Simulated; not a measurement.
## Sb: the change of energy less free atoms and pressure with volume scale

Results calculated with an electronic-structure code, not measured. Periodic Kohn-Sham DFT of a crystal at fixed atoms, scaled to volume_scale times the given cell; pressure positive in compression, energy less spherical unpolarised free atoms, largest_vzz the field gradient of largest size among the nuclei.

The cell before it is scaled or strained (space group P6_3/mmc, No. 194):
```
CELL_PARAMETERS angstrom
3.36900 0.00000 0.00000
-1.68450 2.91760 0.00000
0.00000 0.00000 5.33000
ATOMIC_POSITIONS crystal
Sb 0.33333 0.66667 0.25000
Sb 0.66667 0.33333 0.75000
```

Settings of every row: method all-electron LAPW; functional PBE; relativity scalar; k mesh 12x12x7; filling fermi-dirac; smearing width 0.03 eV; basis error target 0.5 meV/atom; nucleus gaussian.

Atom start moment: 0 on all atoms.

Limits: no spin-orbit coupling on heavy atoms.

```csv
row,volume scale,V (Å³/atom),energy less free atoms (eV/atom),pressure (GPa)
1,0.95,24.886,-3.7946,7.209
2,0.975,25.54,?,?
3,1,26.196,-3.8359,3.051
4,1.025,26.85,-3.8447,1.311
5,1.05,27.505,-3.8469,-0.223
```

Question: what energy less free atoms and pressure should row 2 give?

Worked fit of energy less free atoms. Take u = (V_r/V)^(2/3) − 1 with V_r = 26.523 Å³ an atom, which is twice the finite (Eulerian) strain; such expansions in the strain, on which the Birch-Murnaghan equation of state is built, carry the rest volume and the bulk modulus. The shown rows have u = 0.04339, 0.0083, -0.00814, -0.02395. Least squares give energy less free atoms = −3.84118 + 0.5354 × u + 12.403 × u² eV/atom; a straight line predicts inner rows, each left out in turn, worse (root mean square 0.0086 against 4.1e-05 eV/atom). All shown rows lie on it to the printed digit. Its lowest point lies at u = -0.0216, or V = 27.41 Å³ an atom, and the curvature there gives the bulk modulus at fixed shape and fractions, B = (4/9)(1 + u)² E″(u)/V = 61.7 GPa. Letting shape and atoms relax would as a rule lower it, by much in layered, chain or molecular crystals. The withheld row has u = 0.0255, so the fit gives −3.84118 + 0.5354 × (0.0255) + 12.403 × (0.0255)² = -3.8195 eV/atom.

The calculation gave -3.8195 eV/atom. The fit meets it to the printed digit.

Worked fit of pressure. Take u = (V_r/V)^(2/3) − 1 with V_r = 26.523 Å³ an atom, which is twice the finite (Eulerian) strain; such expansions in the strain, on which the Birch-Murnaghan equation of state is built, carry the rest volume and the bulk modulus. The shown rows have u = 0.04339, 0.0083, -0.00814, -0.02395. Least squares give pressure = 2.1559 + 105.457 × u + 253.74 × u² GPa; a straight line predicts inner rows, each left out in turn, worse (root mean square 0.17 against 0.0067 GPa). The rows lie off it by 0.000, 0.002, -0.003, 0.001. The pressure vanishes at u = -0.0216, or V = 27.4 Å³ an atom, and there the bulk modulus at fixed shape and fractions is B = −V dP/dV = (2/3)(1 + u) dP/du = 61.7 GPa. Letting shape and atoms relax would as a rule lower it, by much in layered, chain or molecular crystals. The withheld row has u = 0.0255, so the fit gives 2.1559 + 105.457 × (0.0255) + 253.74 × (0.0255)² = 5.010 GPa.

The calculation gave 5.011 GPa. The fit lies 0.001 GPa (0.013 % of the column's range) below it, one unit of the last digit.

Time and hardware: 5 timed runs behind this (inputs of 2 atoms) took 13 to 18 s of wall time each (median 13 s), on one thread (processor not recorded). The program was a development build.
